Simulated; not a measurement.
# Mg2Ge: the effect of functional

Crystal: Mg2Ge.

```xyz
3
Lattice="0.0000 3.2101 3.2101 3.2101 0.0000 3.2101 3.2101 3.2101 0.0000" Properties=species:S:1:pos:R:3 pbc="T T T"
Ge    0.0000    0.0000    0.0000
Mg    4.8152    4.8152    4.8152
Mg    1.6051    1.6051    1.6051
```

The cell isn't the ideal one: volume scaled by 1.02.

Alike in all runs:

- Program: an electronic-structure code
- Task: single point
- Potentials or basis: all-electron LAPW, scalar-relativistic
- Basis error allowed: 0.002 eV/atom
- k mesh: 7 × 7 × 7
- Occupations: fermi-dirac, width 0.05 eV
- Spin: no spin polarisation

| functional | cutoff | gap on the mesh (eV) | pressure (GPa) |
| --- | --- | --- | --- |
| LDA | 175 eV (chosen from the basis error) | 0.29 | -3.1 |
| PBEsol | 174 eV (chosen from the basis error) | 0.24 | -1.4 |
| r2SCAN | 174 eV (chosen from the basis error) | ? | ? |

What does the run with functional r2SCAN give?

gap on the mesh 0.59 eV; pressure -1.3 GPa.

Caveats: an odd mesh through Γ misses points on the zone boundary, where band edges often lie.

Wall times with 3 atoms in the input: LDA single point, 1.3 s; PBEsol single point, 1.8 s; r2SCAN single point, 2 s. They ran on 2 threads of Intel Xeon 6975P-C (Granite Rapids). Each time covers all that its run computed. The hosts were shared with other jobs. The program was a development build.
